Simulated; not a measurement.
# Al2Ru (I4/mmm), generalised stacking fault

These are results of an electronic-structure code, DFT r2SCAN, scalar-relativistic, plane waves, PAW, not measurements. Settings: plane waves to 500 eV, k-mesh 15×15×3 (Γ-centred), Gaussian smearing 0.15 eV. No spin polarisation. Energies are free energies at this smearing, counted from the undisturbed cell; pressure is positive in compression.

Reference structure (relaxed at this level; it needn't be the usual structure):

```yaml
crystal:
  lattice:
    - [-3.12182, 0.00000, 0.00000]
    - [0.00000, -3.12182, 0.00000]
    - [0.00000, 0.00000, 16.88997]
  atoms:
    - { symbol: Al, position: [0.00000, 0.00000, 0.11930] }
    - { symbol: Al, position: [0.50000, 0.50000, 0.86930] }
    - { symbol: Al, position: [0.00000, 0.00000, 0.61930] }
    - { symbol: Al, position: [0.50000, 0.50000, 0.36930] }
    - { symbol: Al, position: [0.50000, 0.50000, 0.21020] }
    - { symbol: Al, position: [0.00000, 0.00000, 0.96020] }
    - { symbol: Al, position: [0.50000, 0.50000, 0.71020] }
    - { symbol: Al, position: [0.00000, 0.00000, 0.46020] }
    - { symbol: Ru, position: [0.00000, 0.00000, 0.28975] }
    - { symbol: Ru, position: [0.50000, 0.50000, 0.03975] }
    - { symbol: Ru, position: [0.00000, 0.00000, 0.78975] }
    - { symbol: Ru, position: [0.50000, 0.50000, 0.53975] }
```

The cut lies on the cell's a–b face, a (0 0 1) plane (indices in the standard cell, whose axes needn't be the Cartesian ones shown) of area 9.75 Å², between layers 1.34 Å apart. Vector c is tilted by f times 1·a − 1·b (length 4.415 Å) with the atoms' Cartesian places fixed: one unrelaxed fault a cell. The cell is metallic on the mesh throughout.

| f | γ (mJ/m²) | shear traction, the slope of γ along the slip (GPa) |
| --- | --- | --- |
| 0.0000 | 0 | 0.0 |
| 0.0833 | 681 | 40.1 |
| 0.1667 | 3395 | 115.7 |
| 0.3333 | 21540 | 384.9 |

By symmetry 0.6667 repeats 0.3333, 0.8333 repeats 0.1667 in energy, with the opposite slope along the path.

Cost: 4 runs of about 13 core-minutes in all, on Oxide Virtual Turin-like Processor (Zen 5) (shared hosts).